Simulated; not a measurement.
# CuPt7: the relaxed cell by functional

The starting cell, a database entry at a slightly rescaled volume:

```
CELL_PARAMETERS angstrom
0.00000 3.89574 3.89574
3.89574 0.00000 3.89574
3.89574 3.89574 0.00000
ATOMIC_POSITIONS crystal
Pt 0.50000 0.50000 0.50000
Pt 0.50000 0.00000 0.00000
Pt 0.50000 0.00000 0.50000
Pt 0.00000 0.50000 0.50000
Pt 0.00000 0.50000 0.00000
Pt 0.50000 0.50000 0.00000
Pt 0.00000 0.00000 0.50000
Cu 0.00000 0.00000 0.00000
```

Atoms and cell were relaxed at zero pressure with plane-wave PAW DFT (one set of PAW datasets, made under PBE, for all functionals; 420 eV, r2SCAN 500 eV; 7×7×7 Γ-centred mesh, fermi-dirac occupations of width 0.100 eV; no spin polarisation, no spin-orbit coupling, no dispersion correction), keeping the symmetry (Fm-3m, No. 225).

Question: Which functional gives the smallest cell, and how wide is the spread?

Answer: The relaxed conventional cells:

```tsv
functional	a (Å)	volume (Å³/atom)	formation energy (eV/atom)
LDA	7.714	14.34	-0.078
PBEsol	7.765	14.63	-0.079
PBE	7.871	15.24	-0.079
r2SCAN	7.809	14.88	-0.094
```

LDA gives the smallest volume and PBE the largest, 6.2 % more, the usual order, since LDA overbinds and PBE's gradient terms loosen the lattice. PBEsol lies 2.0 % and r2SCAN 3.7 % over LDA. The formation energies span 0.02 eV an atom, lowest under r2SCAN.

Caveats: each relaxation keeps the start's symmetry, so a distorted cell may lie lower; computed cells are at 0 K with fixed nuclei; no spin-orbit coupling, which moves formation energies of heavy elements; formation energies are at zero smearing against the elements' usual phases under the same functional, gases as free molecules, uncorrected; no spin was allowed, so a state with moments may lie lower.

Timing: 5 timed runs behind this (inputs of 8 atoms) took 23 to 55 s of wall time each (median 33 s), on 2 threads of Intel Xeon Platinum 8488C (Sapphire Rapids). Launch command: `dft run input.yaml --threads 2 --pin off --max-ram 5632MiB --backend cpu --events-out ev --progress --plain --runs-dir out`. The hosts were shared, so the times are rough. The program was a development build.
